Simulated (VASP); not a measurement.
Ga2SeS, 4 atoms in the cell. The cell holds a slab with vacuum, 4 atoms: a = 3.681 Å, b = 3.681 Å, c = 35.416 Å, α = 90.00°, β = 90.00°, γ = 120.00°. 

```yaml
Program: VASP 6.6.1
Task: single point
Functional: PBE
Dispersion: D3(BJ)
Potentials_or_basis: VASP PAW PBE potentials, release 64 (S, Ga_d, Se)
Cutoff: 520 eV
k_mesh: 9 × 9 × 1
Occupations: gaussian, width 0.02 eV
Spin: no spin polarisation
Dipole_correction: yes
Further_INCAR_settings: ALGO = Fast; EDIFF = 1e-06; NBANDS = 27
```

Potentials or basis: VASP PAW PBE potentials, release 64 (S, Ga_d, Se).

Launch:

```bash
$ cat potpaw_PBE.64/S/POTCAR potpaw_PBE.64/Ga_d/POTCAR potpaw_PBE.64/Se/POTCAR > POTCAR
$ mpirun -np 1 vasp_std > vasp.out
```

Hardware: 1 thread of Intel(R) Xeon(R) 6975P-C (Granite Rapids) (shared host).

Question: Estimate the wall time of this run.

Answer: Wall time 4.5 min on 1 thread of Intel(R) Xeon(R) 6975P-C (Granite Rapids), with other jobs on the host, peak memory 0.57 GiB. Counts: scf iterations 22, k points 12.
